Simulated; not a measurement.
**Energy ranking of GaAg₂ structures**

These are results of an electronic-structure code, DFT PBE, scalar-relativistic, plane waves, PAW, not measurements. All cells share a 420 eV cutoff and Γ-centred k meshes spaced at most 0.3 Å⁻¹ (0.19 for metals, 2π included).

Temperature and zero-point effects are left out. Only the structures computed here compete, so a lower one can exist. The k mesh leaves about 4 meV/atom of noise in metals. No run is spin-polarised.

```tsv
#	started from	space group	atoms	V (Å³/atom)	ΔE (meV/atom)	gap on mesh (eV)
1	database cell	P-62m (No. 189)	9	17.4	0	0.00
2	CaCl2 type, changed	Fm-3m (No. 225)	3	19.8	149	0.00
```

The lowest structure: Space group P-62m (No. 189), hexagonal, a = 7.863 Å, c = 2.919 Å. Around Ga on Wyckoff site c (2 atoms of the primitive cell) lie 3 Ag at 2.74 Å, 6 Ag at 2.91 Å and 2 Ga at 2.92 Å; Ga on Wyckoff site b (1 atom of the primitive cell) is coordinated by 9 Ag at 2.81–2.84 Å and 2 Ga at 2.92 Å; Ag on Wyckoff site f (3 atoms of the primitive cell) has 4 Ga at 2.74–2.81 Å and 8 Ag at 2.92–3.02 Å; Ag on Wyckoff site g (3 atoms of the primitive cell) is coordinated by 5 Ga at 2.84–2.91 Å and 8 Ag at 2.92–3.02 Å. Its energy against the elements is -0.04 eV/atom. Energies over the elements count from the lowest elemental structures computed at the same level, with no empirical corrections.

```cif
data_structure
_symmetry_space_group_name_H-M 'P-62m'
_symmetry_Int_Tables_number 189
_cell_length_a 7.8628
_cell_length_b 7.8628
_cell_length_c 2.9188
_cell_angle_alpha 90.000
_cell_angle_beta 90.000
_cell_angle_gamma 120.000
_cell_volume 156.28
loop_
_atom_site_label
_atom_site_type_symbol
_atom_site_symmetry_multiplicity
_atom_site_Wyckoff_symbol
_atom_site_fract_x
_atom_site_fract_y
_atom_site_fract_z
_atom_site_occupancy
Ga1 Ga 2 c 0.66667 0.33333 0.00000 1
Ga2 Ga 1 b 0.00000 0.00000 0.50000 1
Ag1 Ag 3 f 0.30514 0.00000 0.00000 1
Ag2 Ag 3 g 0.00000 0.63854 0.50000 1
```

The second: Space group Fm-3m (No. 225), cubic, a = 6.196 Å. Around Ga lie 8 Ag at 2.68 Å; Ag is coordinated by 4 Ga at 2.68 Å and 6 Ag at 3.10 Å.

Time and hardware: 6 of the runs behind this needed 4.6 s to 10 min of wall time each (median 2.3 min), on one thread of Arm Neoverse V2 or Intel Xeon Platinum 8375C (Ice Lake), where recorded. Launch command of the longest: `dft run input.yaml --threads 1 --pin off --max-ram 2560MiB --backend cpu --events-out ev --progress --plain --runs-dir out`. Some hosts were shared, and the program was a development build.
